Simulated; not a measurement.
# LaSi3Ru (I4mm): reference runs

Aim: a first look at LaSi3Ru with PBE, on the cell as given and on a disturbed one.

Program: an electronic-structure code. These are calculated values, not measurements. Logs are shortened: lines on timing, memory, paths and dates and some standing lists are left out, and cuts for length are marked.

## 1. Starting point

It takes space group I4mm (No. 107, tetragonal). Conventional cell: a = 4.265 Å, b = 4.265 Å, c = 9.964 Å, α = 90.00°, β = 90.00°, γ = 90.00°. La (site symmetry 4mm) has 12 Si at 3.12 to 3.37 Å and 5 Ru at 3.39 to 3.42 Å as nearest neighbours. Around Ru (site symmetry 4mm) lie 5 Si at 2.37 to 2.38 Å. Si (site symmetry 2mm) has 2 Ru at 2.38 Å and 2 Si at 2.65 Å as nearest neighbours. Si (site symmetry 4mm) has 1 Ru at 2.37 Å and 4 Si at 2.65 Å as nearest neighbours.

The cell is a database's computed one.

## 2. Single point, PBE

File input.yaml:

```yaml
crystal:
  lattice:
    - [-2.13272866, 2.13272866, 4.98223261]
    - [2.13272866, -2.13272866, 4.98223261]
    - [2.13272866, 2.13272866, -4.98223261]
  atoms:
    - { symbol: La, position: [0.99929371, 0.99929371, 0.0] }
    - { symbol: Ru, position: [0.65565031, 0.65565031, 0.0] }
    - { symbol: Si, position: [0.76066472, 0.26066472, 0.5] }
    - { symbol: Si, position: [0.26066472, 0.76066472, 0.5] }
    - { symbol: Si, position: [0.41772753, 0.41772753, 0.0] }
hamiltonian:
  xc: pbe
  pseudopotentials: { kind: paw }
kpoints:
  mp_grid: { grid: [9, 9, 9] }
scf:
  occupations: { method: fermi_dirac, width: 0.05 }
output:
  forces: true
  stress: true
  eigenvalues: true
  write_density: true
  write_potential: true
  elf: true
  volumetric_format: npy
```

Potentials or basis: built-in PAW.

Started as:

```bash
$ dft run input.yaml --threads 2 --pin off --max-ram 5120MiB --backend cpu --events-out ev --progress --plain --runs-dir out
```

What it wrote:

```text
Warning: RAYON_NUM_THREADS=2 ignored (pool sized by the plan → 2); use --threads N
Engine: dft, aarch64-unknown-linux-gnu
Pseudopotentials: kind: paw
Pseudopotential: La, paw, valence charge 11, recommended cutoff 420 eV (normal), La.paw
Pseudopotential: Ru, paw, valence charge 16, recommended cutoff 420 eV (normal), Ru.paw
Pseudopotential: Si, paw, valence charge 4, recommended cutoff 420 eV (normal), Si.paw
Functional definition: PBE
  parameter kappa = 0.804
  parameter beta = 0.06672455060314922
  exchange = pbe_x(kappa = kappa, mu = beta*pi^2/3)
  correlation = pbe_c(beta = beta)
Crystal: 5 atoms, lattice volume = 90.647 Å³
Basis set: ecut = 420 eV, 1761 PW (Γ), exchange–correlation on 80×80×80 points (8 copies of the dense FFT grid, shifted against one another)
Bands: 25, of which v1, the nominal top of the filled ones, is band 20 counted from 1 (19 counted from 0)
Symmetry: 8 space group operations
Space group: I4mm (ITA 107), of the structure as read, at distance tolerance 4.5e-5 Å
k-points: 75 of 729 (time reversal used)
Non-local potential: La, projectors of the file, l = 0: 3, l = 1: 2, l = 2: 2, l = 3: 3
Non-local potential: Ru, projectors of the file, l = 0: 3, l = 1: 2, l = 2: 2, l = 3: 1
Non-local potential: Si, projectors of the file, l = 0: 2, l = 1: 2, l = 2: 2
PAW form: soft (Blöchl's): semilocal exchange-correlation on the pseudo side does not see the compensation charge
PAW one-centre angular grid: La, 590 points (default); XC on 64 Gauss nodes
PAW one-centre angular grid: Ru, 590 points (default); XC on 64 Gauss nodes
PAW one-centre angular grid: Si, 110 points (default); XC on 64 Gauss nodes
Initial density: superposition of atomic densities (neutral atoms: chi_scale 0, normalization atom), corrected by the library's trained network
Initial wavefunctions: pseudopotential atomic-orbital guess
Functional: x = pbe(κ = 0.804, μ = 0.2195149727645171), c = pbe(β = 0.06672455060314922)
SCF iter   1: F=—  HF=-14039.768724 eV  |F-HF|=—  |Δ(HF+E_count)|=         —  Δρ=3.65e-3  dr2=7.72e-3  ethr=1.77e-3  ⟨swp⟩=5.9  Hψ=8631  notcnv=0
preconditioner: auto → Kerker (q_TF=auto, 2.371 Å⁻¹)  [metal: Δε(μ)=0.014 eV  Ē_g=8.280 eV  σ=0.050 eV  W_gap=0.07  n_scr=14 (ndim 8)  ℏωp=21.0 eV  f_vac=0.000  D(μ)=1.86/eV (n_scr^D=10)]
SCF iter   2: F=—  HF=-14039.769747 eV  |F-HF|=—  |Δ(HF+E_count)|=   1.02e-3  Δρ=2.08e-3  dr2=2.65e-3  ethr=1.98e-5  ⟨swp⟩=2.3  Hψ=3538  notcnv=0
SCF iter   3: F=—  HF=-14039.770483 eV  |F-HF|=—  |Δ(HF+E_count)|=   7.36e-4  Δρ=1.54e-3  dr2=3.63e-3  ethr=6.79e-6  ⟨swp⟩=2.1  Hψ=2690  notcnv=0  defer=1
SCF iter   4: F=—  HF=-14039.770084 eV  |F-HF|=—  |Δ(HF+E_count)|=   3.99e-4  Δρ=2.07e-4  dr2=4.51e-5  ethr=6.79e-6  ⟨swp⟩=2.0  Hψ=2382  notcnv=0  defer=1
SCF iter   5: F=—  HF=-14039.770081 eV  |F-HF|=—  |Δ(HF+E_count)|=   3.36e-6  Δρ=6.02e-5  dr2=1.49e-6  ethr=1.16e-7  ⟨swp⟩=2.0  Hψ=2935  notcnv=0  defer=1
SCF iter   6: F=—  HF=-14039.770082 eV  |F-HF|=—  |Δ(HF+E_count)|=   6.60e-7  Δρ=1.81e-5  dr2=4.45e-7  ethr=3.81e-9  ⟨swp⟩=2.5  Hψ=3277  notcnv=0  defer=1
SCF iter   7: F=-14039.770082 eV  HF=-14039.770082 eV  |F-HF|=7.35e-9  |Δ(HF+E_count)|=   3.73e-8  Δρ=2.81e-6  dr2=9.85e-9  ethr=2.56e-10  ⟨swp⟩=9.3  Hψ=13647  notcnv=0
SCF 1 converged in 7 iterations: F = -14039.770082 eV  dr2 = 9.85e-9
SCF converged after 7 iterations
Free energy (F): -14039.770082 eV
Harris-Foulkes:  -14039.770082 eV  (|F-HF|=7.35e-9)
Internal energy: -14039.754771 eV  (E = F + TS)
E sigma→0 (E₀):  -14039.762426 eV
Entropy (-TS):   -0.015311 eV (-3.062 meV/atom)
Fermi energy:    12.659952 eV
--- Per-component energies (eV) ---
  E_band       = -151.983981
  E_kinetic    = 834.491105
  E_local      = -2609.105017  (includes V_loc(G=0)·N_el)
  E_nonlocal   = 515.546900
  E_hartree    = 966.369679
  E_xc         = -499.517933
  E_vxc        = -532.497013  (∫ρ·V_xc dr)
  E_paw        = -10415.508005  (= ΣΔE_a)
  E_vpaw       = -293.153999  (= ΣTr[D̂ρ^β])
  E_aug_tail   = -0.000137  (compensation charges beyond the density's cutoff)
  E_ewald      = -2832.031363
  E_smearing   = -0.015311  (= −TS)
  E_closure    = -0.000000  (closes the sum)
  Σ components = -14039.770082   (vs F -14039.770082, Δ=0.00e0)
--- Forces (eV/Å), atoms counted from 1 ---
  atom   1  La    -0.00000000     0.00000000     0.00000435
  atom   2  Ru     0.00000000     0.00000000    -0.07038950
  atom   3  Si     0.00000000     0.00000000     0.05960316
  atom   4  Si    -0.00000000     0.00000000     0.05960316
  atom   5  Si    -0.00000000    -0.00000000    -0.04884655
  max |Σ_I F_I| component: 2.54e-5 eV/Å
--- Stress (GPa, compression-positive) ---
        0.831460      -0.000000      -0.000000
       -0.000000       0.831460      -0.000000
       -0.000000       0.000000       0.963809
  P = ⅓ Tr σ = 0.8756 GPa (8.756 kbar)
--- Band table (eV; the first three rows and the last of 75) ---
  k-point 0: bands = ["-59.4126", "-29.4852", "-29.4852", "-29.4784", "-19.3989", "-3.3586", "-3.1169", "-3.1169", "1.4963", "6.4366", "6.7369", "8.2548", "8.2548", "9.4271", "9.8414", "10.6747", "10.9197", "11.8455", "11.8455", "13.1974", "13.1974", "14.3379", "14.9599", "15.0691", "15.1643"]
  k-point 1: bands = ["-59.4126", "-29.4857", "-29.4856", "-29.4782", "-19.3947", "-3.3489", "-3.1745", "-3.1523", "1.7338", "6.2728", "6.4460", "7.9930", "8.4929", "9.7291", "10.3625", "10.5055", "10.7799", "11.9179", "11.9758", "12.2769", "13.0244", "14.4824", "15.0190", "15.1460", "15.1523"]
  k-point 2: bands = ["-59.4125", "-29.4869", "-29.4868", "-29.4779", "-19.3842", "-3.3410", "-3.2750", "-3.2403", "2.3519", "5.5478", "6.2834", "7.9430", "8.9254", "9.5205", "10.0211", "10.6187", "11.0917", "11.2619", "11.9316", "12.3365", "13.2809", "14.7515", "15.0326", "15.1646", "15.1699"]
  k-point 74: bands = ["-59.4126", "-29.4857", "-29.4851", "-29.4785", "-19.3945", "-3.5064", "-3.1717", "-3.1173", "2.4410", "5.3055", "6.2952", "8.5776", "8.7644", "8.9676", "10.5004", "10.5620", "10.8423", "11.2552", "13.1124", "13.6633", "13.9041", "14.4222", "14.5935", "14.9239", "15.2033"]
```

Wall time 14 s (2 threads of Arm Neoverse V1, shared host); peak memory 0.46 GiB.

Results:

| Quantity | Value |
| --- | --- |
| Free energy | -14039.7701 eV |
| Pressure | 0.9 GPa |
| Largest force | 0.070 eV/Å |
| Band gap on the k mesh | none (metal or under the smearing width) |

Forces on the atoms (eV/Å):
```
La   0.000  0.000  0.000
Ru   0.000  0.000 -0.070
Si   0.000  0.000  0.060
Si   0.000  0.000  0.060
Si   0.000  0.000 -0.049
```

Stress tensor (GPa, compression positive):
```
0.83 0.00 0.00
0.00 0.83 0.00
0.00 0.00 0.96
```

## 3. Single point, PBE (atoms moved at random, drawn with an rms of 0.05 Å)

File input.yaml:

```yaml
crystal:
  lattice:
    - [-2.13272866, 2.13272866, 4.98223261]
    - [2.13272866, -2.13272866, 4.98223261]
    - [2.13272866, 2.13272866, -4.98223261]
  atoms:
    - { symbol: La, position: [1.008012, 0.998942, 0.004809] }
    - { symbol: Ru, position: [0.660749, 0.652956, 0.011309] }
    - { symbol: Si, position: [0.755223, 0.262376, 0.495445] }
    - { symbol: Si, position: [0.271296, 0.761714, 0.508448] }
    - { symbol: Si, position: [0.416943, 0.431592, 0.003214] }
hamiltonian:
  xc: pbe
  pseudopotentials: { kind: paw }
kpoints:
  mp_grid: { grid: [9, 9, 9] }
scf:
  occupations: { method: fermi_dirac, width: 0.05 }
output:
  forces: true
  stress: true
  eigenvalues: true
```

Potentials or basis: built-in PAW.

Started as:

```bash
$ dft run input.yaml --threads 2 --pin off --max-ram 5120MiB --backend cpu --events-out ev --progress --plain --runs-dir out
```

It took 48 s on 2 threads of Arm Neoverse V1, shared host; peak memory 0.9 GiB.

The run converged. Its results:

| Quantity | Value |
| --- | --- |
| Free energy | -14039.7025 eV |
| Pressure | 1.0 GPa |
| Largest force | 1.281 eV/Å |
| Band gap on the k mesh | none (metal or under the smearing width) |

Forces in eV/Å, atoms in the order of the input:
```
La   0.229 -0.186 -0.132
Ru  -0.030 -0.123  1.274
Si  -0.008  0.115 -0.049
Si   0.041 -0.059 -0.148
Si  -0.232  0.254 -0.945
```

Stress tensor (GPa, compression positive):
```
 0.38 -0.07  0.06
-0.07  0.27  0.26
 0.06  0.26  2.44
```

Levels at points of the mesh, in eV from the Fermi level:
```csv
k point,band 18,band 19,band 20,band 21,band 22,band 23
"(0.00, 0.00, 0.00)",-0.82,-0.81,0.48,0.50,1.68,2.34
```
